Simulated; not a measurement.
**Al3Cu2: a film clamped to a substrate**

Level of theory: DFT r2SCAN, scalar-relativistic, plane waves, PAW. Cutoff 500 eV, Γ-centred 12×12×10 k-points, Gaussian smearing of 0.15 eV. No spin polarisation. Energies are free energies at this smearing, counted from the undisturbed cell; pressure is positive in compression.

The undisturbed cell (relaxed at this level; it needn't be the usual structure):

```xyz
5
Lattice="4.1018 0.0000 0.0000 -2.0509 3.5523 0.0000 0.0000 0.0000 4.9899" Properties=species:S:1:pos:R:3 pbc="T T T"
Al    0.0000    0.0000    0.0000
Al    0.0000    2.3682    1.7473
Al    2.0509    1.1841    3.2425
Cu    0.0000    2.3682    4.1923
Cu    2.0509    1.1841    0.7975
```

The cell (5 atoms, V0 = 72.71 Å³) is strained by p along both x and y and by q along z, fractional coordinates fixed. τp = (1/V0) ∂E/∂p = (σxx + σyy)(1 + p)(1 + q) and τq = (1/V0) ∂E/∂q = σzz(1 + p)², with tension positive.

```
     p q  ΔE (meV/atom)  τp (GPa)  τq (GPa)
 0.000   0.000           0.00      0.15     -0.13
-0.040   0.000          49.45    -28.96     -4.48
 0.040   0.000          39.13     19.85      3.05
 0.000  -0.040          23.18     -3.65    -13.38
 0.000   0.040          16.83      3.54      8.68
```

Q: Get the second derivatives of the energy density.

A: Central differences give A = ∂τp/∂p = 610 GPa (C11 + C22 + 2 C12), C = ∂τq/∂q = 276 GPa (C33) and the cross term B = ∂τq/∂p = 94 GPa (C13 + C23); ∂τp/∂q = 90 GPa must equal B, and any difference shows higher-order terms. Steps this large leave an error of some per cent of A or C in all of these, which can swamp a small B. The ions are clamped.

Q: A film of this crystal grows with z along the normal on a substrate that imposes p. How does its thickness respond, and what does the misfit cost?

A: Count p and q from the stress-free cell. A free surface needs τq = 0, so q = −(B/C) p = -0.34 p. The energy density left is (A − B²/C) p²/2 = M p², with the biaxial modulus M = 289 GPa; a misfit of 1 % costs 2.62 meV/atom, against 2.77 meV/atom if the thickness were held.

At p = 0.080 the energies along q are 178.3 (q = -0.080), 131.2 (q = -0.040), 134.0 (q = 0.000), 171.0 (q = 0.040), 229.1 (q = 0.080) meV/atom.

Q: Does the linear rule hold at this misfit?

A: A parabola through the lowest point and its neighbours has its minimum at q = -0.022, 126.3 meV/atom. With the stress left in the starting cell, τp0 and τq0, linear elasticity gives q = −(τq0 + Bp)/C = -0.027 and E = V0(τp0 p + τq0 q + Ap²/2 + Bpq + Cq²/2)/N = 169.2 meV/atom. The energies differ by more than a tenth, so the quadratic law fails here: the gap holds the anharmonic part, with some error from the wide steps. Cubic terms also shift the vertex of so wide a parabola.

Forces appear on the atoms along this scan, and letting them relax would lower the energy and soften the response. In a metal these slopes depend on the k mesh and the smearing.

Stretching the film in its plane thins it only modestly, far short of conserving volume, so letting the thickness adjust recovers little of the misfit energy. The weak coupling may reflect the open stacking along z, where the cell resembles a CsCl derivative with an ordered layer of vacant Cu sites. It may equally come from the fixed fractional coordinates, which prevent the layers from shifting against one another.

Along both strain directions compression costs more than equal extension. Short-range repulsion and the electrons' kinetic energy rise steeply as the atoms approach, whereas cohesion weakens on stretching. This explains why the harmonic estimate at the large tensile misfit is too high, and it suggests that the same estimate would be too low for a comparable compressive misfit. The predicted thinning holds up better than the energy, since the scan's minimum lies close to the linear value. None of this shows whether a real film would stay coherent, because misfit dislocations could relieve the strain at lower cost.

Timing: 25 of the runs behind this (r2SCAN single point; inputs of 5 atoms) took 17 s to 1.8 min of wall time each (median 24 s), on 1 to 2 threads of Arm Neoverse V1 or Intel Xeon at 2.5 GHz (Skylake/Cascade Lake). Launch command of the longest: `dft run input.yaml --threads 1 --pin off --max-ram 2560MiB --backend cpu --events-out ev --progress --plain --runs-dir out`. The hosts were shared, so the times are rough. The program was a development build.
